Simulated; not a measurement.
**antifluorite-structured K2Te**

**What was measured.** A cell as deposited of cubic K2Te (space group Fm-3m), temperature not stated, from the Crystallography Open Database (1963), has a = 8.152 Å and 45.15 Å³/atom.

Method: PBEsol, scalar-relativistic; no spin polarisation; PAW, 420 eV, Γ-centred 8×8×8 mesh, 0.05 eV Gaussian smearing; PAW files: the program's generated set soft_2.

```yaml
crystal:
  lattice:
    - [0.00000, 4.04640, 4.04640]
    - [4.04640, 0.00000, 4.04640]
    - [4.04640, 4.04640, 0.00000]
  atoms:
    - { symbol: K, position: [0.25000, 0.25000, 0.25000] }
    - { symbol: K, position: [0.75000, 0.75000, 0.75000] }
    - { symbol: Te, position: [0.00000, 0.00000, 0.00000] }
```

The start was a prototype's sites filled with these elements; the Crystallography Open Database holds the compound in this structure.

The cell above was scaled in volume, its shape and atoms being fixed by the lattice's symmetry. Energies are counted from the cell above.

The cell is relaxed to zero pressure at this level.

| V (Å³/atom) | ΔE (meV/atom) | P (GPa) | gap on the mesh (eV) |
| --- | --- | --- | --- |
| 42.40 | 3.3 | 0.63 | 2.25 |
| 43.29 | 0.8 | 0.30 | 2.21 |
| 44.17 | 0.0 | 0.00 | 2.16 |
| 45.05 | 0.8 | -0.27 | 2.12 |
| 45.94 | 3.0 | -0.52 | 2.08 |

**Question.** What do the points give for the equilibrium volume, the bulk modulus and its pressure derivative (third-order Birch–Murnaghan)?

**Answer.** V0 = 44.16 Å³/atom, B0 = 14.3 GPa, B0′ = 4.5.

B0·V0 = 14.3 GPa × 44.16 Å³ = 3.93 eV/atom sets the scale: near the minimum ΔE ≈ ½ B0 V0 x², with x = V/V0 − 1, and a pressure of 0.14 GPa squeezes the volume by about 1 %. At the ends of the curve: x = −4.0 % predicts 3.1 meV/atom and the run gives 3.3; x = +4.0 % predicts 3.2 meV/atom and the run gives 3.0. The lopsidedness is anharmonic: atoms resist being pushed together more than being pulled apart.

**Comparison.** The computed cell (8.093 Å, 44.17 Å³/atom) differs from the database's by −2.2 % in volume, about −0.7 % in length. PBEsol was built to cure PBE's overestimate of volumes, and the static lattice lacks thermal expansion. The database's entry may also be off.

Kohn–Sham gaps of semilocal functionals lie under measured ones, often by a third or more. No spin–orbit coupling, a notable omission for heavy elements.

Run times: 5 of the runs behind this (PBEsol single point; inputs of 3 atoms) took 2.2 to 11 s of wall time each (median 2.3 s), on 4 threads (processor not recorded). The program was a development build.
